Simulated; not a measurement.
Crystal: CaSi2.

```xyz
3
Lattice="3.8500 0.0000 0.0000 -1.9250 3.3342 0.0000 0.0000 0.0000 5.2000" Properties=species:S:1:pos:R:3 pbc="T T T"
Ca    0.0000    0.0000    0.0000
Si    1.9250    1.1114    3.1200
Si    0.0000    2.2228    2.0800
```

Measurements of this composition are mostly on another form, of space group No. 166.

```yaml
Program: an electronic-structure code
Task: relaxation of cell and atoms
Functional: RPBE
Dispersion: D3(BJ)
Potentials_or_basis: built-in PAW
Cutoff: "420 eV (not typed: the program's choice for these potentials)"
k_mesh: 8 × 8 × 5
Occupations: fermi-dirac, width 0.05 eV
Spin: no spin polarisation
```

At the start: volume 22.25 Å³/atom.

Question: How do energy, volume and symmetry change on relaxing?

Answer: It ends after 14 steps and the volume is 15.36 Å³/atom (-30.9 %); space group P6/mmm (No. 191, to 0.05 Å).

The path:
| step | energy change (eV) | largest force (eV/Å) | volume (Å³) |
| --- | --- | --- | --- |
| 1 | 0.0000 | 0.7824 | 66.75 |
| 2 | -0.5890 | 0.5342 | 60.04 |
| 3 | -0.9190 | 0.1281 | 55.05 |
| 4 | -1.0773 | 0.1775 | 51.90 |
| 5 | -1.1893 | 0.1006 | 50.44 |
| 6 | -1.2925 | 0.3563 | 48.18 |
| 7 | -1.4096 | 0.4120 | 46.78 |
| 8 | -1.4912 | 0.1049 | 45.86 |
| 9 | -1.5006 | 0.0175 | 46.14 |
| 10 | -1.5008 | 0.0087 | 45.90 |
| 11 | -1.5012 | 0.0012 | 46.11 |
| 12 | -1.5007 | 0.0012 | 46.11 |
| 13 | -1.5007 | 0.0002 | 46.09 |
| 14 | -1.5007 | 0.0002 | 46.09 |

Final structure:
```
CELL_PARAMETERS angstrom
3.88395 0.00000 0.00000
-1.94197 3.36360 0.00000
0.00000 0.00000 3.52816
ATOMIC_POSITIONS crystal
Ca 0.00000 0.00000 0.00000
Si 0.66667 0.33333 0.49997
Si 0.33333 0.66667 0.50003
```

Caveat: the volume moved by over 15 %; the plane-wave basis is chosen anew once the cell has moved, so the energies of steps on either side of that aren't comparable; the volume moved by -31 % from the deposited cell, more than functionals usually miss; pairwise dispersion overbinds metals, which lowers pressure and volume; the PAW data sets come from PBE, with cores solved anew for the run's functional, which leaves a small shift of forces and pressure.

Timing: the RPBE+D3(BJ) cell relaxation behind this (3 atoms in its input) took 15 s (wall time) on 2 threads of Intel Xeon Platinum 8488C (Sapphire Rapids), with a peak memory of 0.42 GiB. Launch command: `dft run input.yaml --threads 2 --pin off --max-ram 5632MiB --backend cpu --events-out ev --progress --plain --runs-dir out`. The host was shared with other jobs. The program was a development build.
